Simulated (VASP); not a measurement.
Runs of VASP 6.6.1 on CrCuO2. Symmetry: R-3m, No. 166, trigonal system. Conventional cell: a = 2.973 Å, b = 2.973 Å, c = 17.100 Å, α = 90.00°, β = 90.00°, γ = 120.00°. Around Cu (site symmetry -3m) lie 2 O at 1.85 Å. Cr (site symmetry -3m) is surrounded by 6 O at 1.99 Å. Around O (site symmetry 3m) lie 1 Cu at 1.85 Å and 3 Cr at 1.99 Å. 

```csv
task,level,potentials or basis,smearing,ladder,gap on the mesh (eV),pressure (GPa),moment (μB),V0 of scaled cells (Å³/atom),B0 (GPa),largest force (eV/Å)
single point,PBE,"VASP PAW PBE potentials, release 64 (Cu, Cr_pv, O)",fermi-dirac 0.05 eV,-,1.10,4.9,3.00,-,-,(a)
equation of state,PBE,"VASP PAW PBE potentials, release 64 (Cu, Cr_pv, O)",fermi-dirac 0.05 eV,-,-,-,-,11.22,171,-
single point,PBE,"VASP PAW PBE potentials, release 64 (Cu_pv, Cr_pv, O)",gaussian 0.1 eV,-,1.10,4.0,3.00,-,-,-
band structure,PBEsol,"VASP PAW PBE potentials, release 64 (Cu, Cr_pv, O)",gaussian 0.02 eV,free,0.97,-3.0,3.00,-,-,0.09
equation of state,PBEsol,"VASP PAW PBE potentials, release 64 (Cu, Cr_pv, O)",fermi-dirac 0.05 eV,free,-,-,-,(b),192,-
band structure,LDA,"VASP PAW LDA potentials, release 64 (Cu, Cr_pv, O)",gaussian 0.02 eV,free,0.67,-9.4,3.00,-,-,0.11
```

Alike in all rows: spin collinear, ferromagnetic start; cell as given; k mesh 10 × 10 × 10; cutoff (eV) 520.

Fill in the values left out.

(a) 0.04; (b) 10.75.

Caveats: only a ferromagnetic start was run, and an antiferromagnetic order may lie lower in energy (some runs); the cell was scaled at fixed shape and fractional positions, which overstates the stiffness of a crystal with free parameters, most of all of layers and chains (some runs); the PAW data sets were made with another functional, which shifts forces and pressure a little (some runs).

A k mesh can miss the band edges.

The runs don't all hold the same shells in valence.

Wall time of the runs with 4 atoms in the input: PBE single point (2 runs), 9 to 13 min each; LDA band structure, 18 min; PBEsol band structure, 21 min; PBEsol equation of state, 1.7 h; PBE equation of state, 1.9 h. They ran on one MPI rank of various Intel Xeon processors. Launch command: `mpirun -np 1 vasp_std > vasp.out`. The times give a sense of scale, and aren't a controlled comparison. The hosts were shared with other jobs.
